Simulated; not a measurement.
**What is wrong with this input? (AlNi2)**

Someone meant to compute AlNi2 with PBE, plane waves and PAW and wrote this input.

```yaml
crystal:
  lattice:
    - [3.9740030242, 0.0, 0.0]
    - [-1.9870015121, 3.4415875737, 0.0]
    - [0.0, 0.0, 4.90425882]
  atoms:
    - { symbol: Al, position: [0.3333333333, 0.6666666667, 0.18987406] }
    - { symbol: Al, position: [0.6666666667, 0.3333333333, 0.81012594] }
    - { symbol: Ni, position: [0.3333333333, 0.6666666667, 0.68511004] }
    - { symbol: Ni, position: [0.6666666667, 0.3333333333, 0.31488996] }
    - { symbol: Ni, position: [0.0, 0.0, 0.5] }
    - { symbol: Ni, position: [0.0, 0.0, 0.0] }
basis:
  ecutwfc: 130
kpoints:
  mp_grid: { grid: [12, 12, 8] }
hamiltonian:
  xc: pbe
scf:
  occupations: { method: gaussian, width: 0.1 }
  max_iter: 79
output:
  forces: true
  stress: true
  eigenvalues: true
```

Command:

```bash
dft run input.yaml --threads 1 --pin off --max-ram 2560MiB --backend cpu --events-out ev --progress --plain --runs-dir out
```

The program printed (HF is the Harris–Foulkes energy, dr2 the density residual in eV):

```text
Warning: basis.ecutwfc = 130 eV is below the records' recommended 420 eV, and the density's cutoff is lower with it unless basis.ecutrho_ratio is high enough to keep the records' density cutoff: compare with a run at a higher cutoff
Pseudopotential: Al, paw, valence charge 3, recommended cutoff 420 eV (normal)
Pseudopotential: Ni, paw, valence charge 18, recommended cutoff 420 eV (normal)
Crystal: 6 atoms, lattice volume = 67.075 Å³
Basis set: ecut = 130 eV, 225 PW (Γ), exchange–correlation on 30×30×40 points (8 copies of the dense FFT grid, shifted against one another)
Bands: 47, of which v1, the nominal top of the filled ones, is band 39 counted from 1 (38 counted from 0)
Symmetry: 12 space group operations
Space group: P-3m1 (ITA 164), of the structure as read, at distance tolerance 4.1e-5 Å
k-points: 131 of 1152
Initial density: superposition of atomic densities, corrected by the library's trained network
SCF iter   1: HF=-23996.761255 eV  Δρ=1.56e0  dr2=9.34e2
SCF iter   2: HF=-23885.080083 eV  Δρ=1.09e0  dr2=3.83e2
SCF iter   3: HF=-23697.304654 eV  Δρ=4.07e-1  dr2=8.41e1
SCF iter   4: HF=-23672.245399 eV  Δρ=1.23e-1  dr2=8.83e0
   ...
SCF iter  12: HF=-23669.768498 eV  Δρ=2.68e-4  dr2=2.20e-5
SCF iter  13: HF=-23669.768496 eV  Δρ=5.59e-5  dr2=9.49e-7
SCF iter  14: F=-23669.768496 eV  HF=-23669.768496 eV  Δρ=5.57e-6  dr2=1.03e-8
SCF 1 converged in 14 iterations: F = -23669.768496 eV  dr2 = 1.03e-8
SCF converged after 14 iterations
Free energy (F): -23669.768496 eV
E sigma→0 (E₀):  -23669.760539 eV
Entropy (-TS):   -0.015914 eV (-2.652 meV/atom)
Fermi energy:    16.759221 eV
--- Forces (eV/Å), atoms counted from 1 ---
  atom   1  Al     0.00000000    -0.00000000     0.79415404
  atom   2  Al    -0.00000000     0.00000000    -0.79415404
  atom   3  Ni     0.00000000     0.00000000    12.89712969
  atom   4  Ni    -0.00000000    -0.00000000   -12.89712969
  atom   5  Ni    -0.00000000     0.00000000     0.00000000
  atom   6  Ni    -0.00000000     0.00000000     0.00000000
--- Stress (GPa, compression-positive) ---
      -66.299866      -0.000000      -0.000000
       -0.000000     -66.299866      -0.000000
       -0.000000      -0.000000     -56.331576
  P = ⅓ Tr σ = -62.9771 GPa (-629.771 kbar)
```

Question: The run finished without an error. What is wrong all the same?

Answer: The fault is a cutoff far under the potentials' need. The plane waves can't represent the pseudo-wavefunctions. The cure is the recommended cutoff.

Mended input, as a difference (which also takes the iteration limit of the reference run):

```diff
 basis:
-  ecutwfc: 130
+  ecutwfc: 420
 scf:
-  max_iter: 79
```

With the mended input the run converges and gives a pressure of 7.18 GPa, a largest force of 0.059 eV/Å, no gap. The faulty run's energy lay 128 eV per atom higher.

Time of the mended run: 31 s on 1 thread of Intel(R) Xeon(R) Processor @ 2.70GHz (shared host), peak memory 0.56 GiB.